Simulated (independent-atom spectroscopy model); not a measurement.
**Microprobe k-ratios of Cu₂GeTe₃**

Material: Cu₂GeTe₃, density 6.017 g/cm³ (from a DFT-relaxed cell). Simulated microprobe data: single-scattering Monte Carlo (8000 tracks, Dirac elastic cross sections, Joy-Luo stopping), k-ratios against notional pure-element standards, absorption on the way out, no fluorescence or Coster-Kronig feeding. H to Be give no line.

Beam 15 keV at normal incidence, take-off angle 40°.

```
 line  mass share (%)  k-ratio  k / mass fraction  escaping fraction  mean depth (nm)
Cu Kα            21.8    0.242               1.11               0.97              190
Ge Lα            12.5   0.0558               0.45               0.30              310
Te Lα            65.7    0.619               0.94               0.91              260
```

Run: 0.65 s of CPU time on 1 thread of Intel(R) Xeon(R) Processor @ 2.60GHz (shared host), peak memory 0.87 GiB. The time includes the standards where they had not yet been cached.
